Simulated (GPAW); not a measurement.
# Bi (Im-3m) in GPAW: further runs, part 2 of 2

GPAW 26.7.0.

## (3) Relaxation of cell and atoms, PBEsol, target pressure 30 GPa, at which the enthalpy is minimised

File run.py:

```python
from ase import Atoms
from ase.filters import FrechetCellFilter
from ase.io import write
from ase.optimize import BFGS
from ase.units import GPa
from gpaw import GPAW, PW, setup_paths

setup_paths.insert(0, '.')

atoms = Atoms(['Bi'],
              cell=[[-1.9814305318, 1.9814305318, 1.9814305318],
                    [1.9814305318, -1.9814305318, 1.9814305318],
                    [1.9814305318, 1.9814305318, -1.9814305318]],
              scaled_positions=[[0.0, 0.0, 0.0]],
              pbc=True)

calc = GPAW(mode=PW(600),
            xc='PBEsol',
            kpts={'size': (9, 9, 9), 'gamma': True},
            occupations={'name': 'fermi-dirac', 'width': 0.05},
            nbands=15,
            convergence={'density': 1e-05, 'forces': 0.0001},
            maxiter=150,
            txt='gpaw.txt')
atoms.calc = calc
opt = BFGS(FrechetCellFilter(atoms, scalar_pressure=30 * GPa), trajectory='relax.traj', logfile='-')
done = opt.run(fmax=0.02, steps=60)
calc.write('gs.gpw')
write('result.traj', atoms)
print('Converged:', done)
print('Cell:', atoms.cell.cellpar().round(4))
print('Volume:', round(atoms.get_volume(), 4))
print(atoms.get_scaled_positions().round(5))
```

Potentials or basis: PAW data sets generated in the run's folder for this functional, pw.

Launch:

```sh
> gpaw-setup -f PBEsol Bi
> OMP_NUM_THREADS=1 python run.py
```

gpaw.txt:

```text
__  _  _
 | _ |_)|_||  |
 |__||  | ||/\| - 26.7.0

Input parameters:
  mode=PW(ecut=600.0),
  convergence={'density': 1e-05, 'forces': 0.0001},
  kpts=MonkhorstPack(size=(9, 9, 9), gamma=True),
  maxiter=150,
  nbands=15,
  occupations=Occupations(name='fermi-dirac', width=0.05),
  xc=XC(name='PBEsol')

Diagonalizing LCAO Hamiltonian
Converting LCAO to pw mode

       Bi

Atoms  # Å, Bohr magnetons
|   | symbol |        x |        y |        z |    initial magnetic moments |
|---|--------|----------|----------|----------|-----------------------------|
| 0 |     Bi | 0.000000 | 0.000000 | 0.000000 | ( 0.0000,  0.0000,  0.0000) |

Unit cell  # Å
| periodic |         x |         y |         z |  lengths |     angles |
|----------|-----------|-----------|-----------|----------|------------|
|      yes | -1.981431 |  1.981431 |  1.981431 | 3.431938 | 109.471221 |
|      yes |  1.981431 | -1.981431 |  1.981431 | 3.431938 | 109.471221 |
|      yes |  1.981431 |  1.981431 | -1.981431 | 3.431938 | 109.471221 |

Number of symmetries: 48
Symmetry operations  # r_c * U_cc + t_c -> r_c
|    | kind |            matrix            |
|----|------|------------------------------|
|  0 |  σ   |  1, 1, 1,  0, 0,-1,  0,-1, 0 |
|  1 |  C4  |  1, 1, 1,  0, 0,-1, -1, 0, 0 |
|  2 |  C2  |  1, 1, 1,  0,-1, 0,  0, 0,-1 |
|  3 |  S6  |  1, 1, 1,  0,-1, 0, -1, 0, 0 |
|  4 |  S6  |  1, 1, 1, -1, 0, 0,  0, 0,-1 |
|  5 |  C4  |  1, 1, 1, -1, 0, 0,  0,-1, 0 |
|  6 |  E   |  1, 0, 0,  0, 1, 0,  0, 0, 1 |
|  7 |  σ   |  1, 0, 0,  0, 1, 0, -1,-1,-1 |
|  8 |  σ   |  1, 0, 0,  0, 0, 1,  0, 1, 0 |
[... 202 lines left out ...]
Stress tensor  # eV/Ang^3
|         x |         y |         z |
|-----------|-----------|-----------|
|  0.013000 | -0.000000 | -0.000000 |
| -0.000000 |  0.013000 | -0.000000 |
| -0.000000 | -0.000000 |  0.013000 |

Forces  # eV/Ang
|        x |        y |        z |
|----------|----------|----------|
| -0.00000 | -0.00000 | -0.00000 |  # Bi   0

Interpolating wave functions to new cell

       Bi

Atoms  # Å, Bohr magnetons
|   | symbol |         x |         y |         z |    initial magnetic moments |
|---|--------|-----------|-----------|-----------|-----------------------------|
| 0 |     Bi | -0.000000 | -0.000000 | -0.000000 | ( 0.0000,  0.0000,  0.0000) |

Unit cell  # Å
| periodic |         x |         y |         z |  lengths |     angles |
|----------|-----------|-----------|-----------|----------|------------|
|      yes | -1.812677 |  1.812677 |  1.812677 | 3.139649 | 109.471221 |
|      yes |  1.812677 | -1.812677 |  1.812677 | 3.139649 | 109.471221 |
|      yes |  1.812677 |  1.812677 | -1.812677 | 3.139649 | 109.471221 |

Number of symmetries: 48
Symmetry operations  # r_c * U_cc + t_c -> r_c
|    | kind |            matrix            |
|----|------|------------------------------|
|  0 |  σ   |  1, 1, 1,  0, 0,-1,  0,-1, 0 |
|  1 |  C4  |  1, 1, 1,  0, 0,-1, -1, 0, 0 |
|  2 |  C2  |  1, 1, 1,  0,-1, 0,  0, 0,-1 |
|  3 |  S6  |  1, 1, 1,  0,-1, 0, -1, 0, 0 |
|  4 |  S6  |  1, 1, 1, -1, 0, 0,  0, 0,-1 |
|  5 |  C4  |  1, 1, 1, -1, 0, 0,  0,-1, 0 |
|  6 |  E   |  1, 0, 0,  0, 1, 0,  0, 0, 1 |
|  7 |  σ   |  1, 0, 0,  0, 1, 0, -1,-1,-1 |
|  8 |  σ   |  1, 0, 0,  0, 0, 1,  0, 1, 0 |
[... 204 lines left out ...]
Stress tensor  # eV/Ang^3
|         x |         y |         z |
|-----------|-----------|-----------|
| -0.144433 |  0.000000 |  0.000000 |
|  0.000000 | -0.144433 |  0.000000 |
|  0.000000 |  0.000000 | -0.144433 |

Forces  # eV/Ang
|        x |       y |        z |
|----------|---------|----------|
| -0.00000 | 0.00000 | -0.00000 |  # Bi   0

Interpolating wave functions to new cell

       Bi

Atoms  # Å, Bohr magnetons
|   | symbol |         x |        y |        z |    initial magnetic moments |
|---|--------|-----------|----------|----------|-----------------------------|
| 0 |     Bi | -0.000000 | 0.000000 | 0.000000 | ( 0.0000,  0.0000,  0.0000) |

Unit cell  # Å
| periodic |         x |         y |         z |  lengths |     angles |
|----------|-----------|-----------|-----------|----------|------------|
|      yes | -1.781368 |  1.781368 |  1.781368 | 3.085420 | 109.471221 |
|      yes |  1.781368 | -1.781368 |  1.781368 | 3.085420 | 109.471221 |
|      yes |  1.781368 |  1.781368 | -1.781368 | 3.085420 | 109.471221 |

Number of symmetries: 48
Symmetry operations  # r_c * U_cc + t_c -> r_c
|    | kind |            matrix            |
|----|------|------------------------------|
|  0 |  σ   |  1, 1, 1,  0, 0,-1,  0,-1, 0 |
|  1 |  C4  |  1, 1, 1,  0, 0,-1, -1, 0, 0 |
|  2 |  C2  |  1, 1, 1,  0,-1, 0,  0, 0,-1 |
|  3 |  S6  |  1, 1, 1,  0,-1, 0, -1, 0, 0 |
|  4 |  S6  |  1, 1, 1, -1, 0, 0,  0, 0,-1 |
|  5 |  C4  |  1, 1, 1, -1, 0, 0,  0,-1, 0 |
|  6 |  E   |  1, 0, 0,  0, 1, 0,  0, 0, 1 |
|  7 |  σ   |  1, 0, 0,  0, 1, 0, -1,-1,-1 |
|  8 |  σ   |  1, 0, 0,  0, 0, 1,  0, 1, 0 |
[... 202 lines left out ...]
Stress tensor  # eV/Ang^3
|         x |         y |         z |
|-----------|-----------|-----------|
| -0.202975 |  0.000000 |  0.000000 |
|  0.000000 | -0.202975 | -0.000000 |
|  0.000000 | -0.000000 | -0.202975 |

Forces  # eV/Ang
|       x |       y |        z |
|---------|---------|----------|
| 0.00000 | 0.00000 | -0.00000 |  # Bi   0

Interpolating wave functions to new cell

       Bi

Atoms  # Å, Bohr magnetons
|   | symbol |         x |        y |         z |    initial magnetic moments |
|---|--------|-----------|----------|-----------|-----------------------------|
| 0 |     Bi | -0.000000 | 0.000000 | -0.000000 | ( 0.0000,  0.0000,  0.0000) |

Unit cell  # Å
| periodic |         x |         y |         z |  lengths |     angles |
|----------|-----------|-----------|-----------|----------|------------|
|      yes | -1.789411 |  1.789411 |  1.789411 | 3.099351 | 109.471221 |
|      yes |  1.789411 | -1.789411 |  1.789411 | 3.099351 | 109.471221 |
|      yes |  1.789411 |  1.789411 | -1.789411 | 3.099351 | 109.471221 |

Number of symmetries: 48
Symmetry operations  # r_c * U_cc + t_c -> r_c
|    | kind |            matrix            |
|----|------|------------------------------|
|  0 |  σ   |  1, 1, 1,  0, 0,-1,  0,-1, 0 |
|  1 |  C4  |  1, 1, 1,  0, 0,-1, -1, 0, 0 |
|  2 |  C2  |  1, 1, 1,  0,-1, 0,  0, 0,-1 |
|  3 |  S6  |  1, 1, 1,  0,-1, 0, -1, 0, 0 |
|  4 |  S6  |  1, 1, 1, -1, 0, 0,  0, 0,-1 |
|  5 |  C4  |  1, 1, 1, -1, 0, 0,  0,-1, 0 |
|  6 |  E   |  1, 0, 0,  0, 1, 0,  0, 0, 1 |
|  7 |  σ   |  1, 0, 0,  0, 1, 0, -1,-1,-1 |
|  8 |  σ   |  1, 0, 0,  0, 0, 1,  0, 1, 0 |
[... 149 lines left out ...]
SCF iterations
|iter     | |      energy | eigst |  dens |force |
|---------|-|-------------|-------|-------|------|
|iter:   1| |   -4.531175 | -2.41 |       |      |
|iter:   2| |   -4.530476 | -4.98 | -2.25 |      |
|iter:   3| |   -4.526460c| -4.55 | -2.29 |      |
|iter:   4| |   -4.526392c| -5.29 | -2.98 |      |
|iter:   5| |   -4.526429c| -5.01 | -3.41 |      |
|iter:   6| |   -4.526425c| -7.13 | -4.24 |      |
|iter:   7| |   -4.526425c| -7.95c| -4.64 |      |
|iter:   8| |   -4.526425c| -8.31c| -5.64c|      |
|iter:   9| |   -4.526425c| -8.35c| -5.98c|-25.12c|

Converged in 9 steps
Energy contributions relative to reference atoms: (reference = -584693.896228)

Energy contributions:
  Kinetic:          34.612738
  Coulomb:         -29.370721
  Zero:             -1.503942
  External:          0.000000
  Xc:               -8.263888
  Entropy:          -0.001225
  Spinorbit:         0.000000
  ----------------------------
  Free energy:      -4.527038
  Extrapolated:     -4.526425
[... 26 lines left out ...]
Stress tensor  # eV/Ang^3
|         x |         y |         z |
|-----------|-----------|-----------|
| -0.186679 | -0.000000 | -0.000000 |
| -0.000000 | -0.186679 |  0.000000 |
| -0.000000 |  0.000000 | -0.186679 |

Forces  # eV/Ang
|        x |        y |       z |
|----------|----------|---------|
| -0.00000 | -0.00000 | 0.00000 |  # Bi   0

# Writing to gs.gpw (mode='')
```

What came out:

* Free energy: -4.5270 eV
* Relaxed volume: 22.92 Å³/atom
* Relaxed cell: a = 3.099 Å, b = 3.099 Å, c = 3.099 Å, α = 109.47°, β = 109.47°, γ = 109.47°
* Space group after relaxing (to 0.05 Å): Im-3m (No. 229)
* Energy change on relaxing (the enthalpy is what falls): +493.6 meV/atom
* Ionic steps: 4
* Pressure after relaxing: 29.9 GPa
* Band gap on the k mesh: none (metal or under the smearing width)

The path:
| step | energy change (eV) | largest force (eV/Å) | pressure (GPa) | volume (Å³) |
| --- | --- | --- | --- | --- |
| 1 | 0.0000 | 0.0000 | -2.08 | 31.12 |
| 2 | 0.3442 | 0.0000 | 23.14 | 23.82 |
| 3 | 0.5536 | 0.0000 | 32.52 | 22.61 |
| 4 | 0.4936 | 0.0000 | 29.91 | 22.92 |

Final structure:
```
CELL_PARAMETERS angstrom
-1.78941 1.78941 1.78941
1.78941 -1.78941 1.78941
1.78941 1.78941 -1.78941
ATOMIC_POSITIONS crystal
Bi 0.00000 0.00000 0.00000
```

Caveat: the real-space grid changes only in steps as the cell moves; the volume moved by over 15 % at a fixed basis, so the end points are rough; spin-orbit coupling is left out, which moves the levels of the heavy elements.
